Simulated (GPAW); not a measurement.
# MoSe2 in GPAW: the effect of functional

Slab: MoSe2, a slab with vacuum.

```
Mo Se
1.0
     3.32115    0.00000    0.00000
    -1.66058    2.87620    0.00000
     0.00000    0.00000   36.04450
Mo Se
4 8
Direct
  0.33333 0.66667 0.09444
  0.33333 0.66667 0.71746
  0.66667 0.33333 0.28254
  0.66667 0.33333 0.90556
  0.66667 0.33333 0.04854
  0.66667 0.33333 0.67162
  0.33333 0.66667 0.23664
  0.33333 0.66667 0.85967
  0.66667 0.33333 0.14033
  0.66667 0.33333 0.76336
  0.33333 0.66667 0.32838
  0.33333 0.66667 0.95146
```

Alike in all runs:

```yaml
Program: GPAW 26.7.0
Task: dielectric tensor
Cutoff: 400 eV
Basis: pw
k_mesh: 6 × 6 × 1
Occupations: fermi-dirac, width 0.001 eV
Spin: no spin polarisation
```

| functional | potentials or basis | gap on the mesh (eV) | dielectric constant (mean) |
| --- | --- | --- | --- |
| RPBE | the program's PAW data sets (release 1.2.1) made for this functional | ? | ? |
| LDA | the program's PAW data sets (release 1.2.1) made for this functional | 1.11 | 7.05 |
| PBEsol | PAW data sets generated in the run's folder for this functional | 1.13 | 6.99 |

Task: What does the run with functional RPBE give?

Result: gap on the mesh 1.18 eV; dielectric constant 6.89 mean.

Caveats: all runs use coarse meshes; the long-wavelength limit can be off by several per cent where d states take part.

A k mesh can miss the band edges.

Runs at the PBE level aren't shown here.

Cost: 3 timed runs behind this (inputs of 12 atoms) took 8.9 to 11 min of wall time each, on one thread of Arm Neoverse V1 or Arm Neoverse V2. The hosts were shared with other jobs.
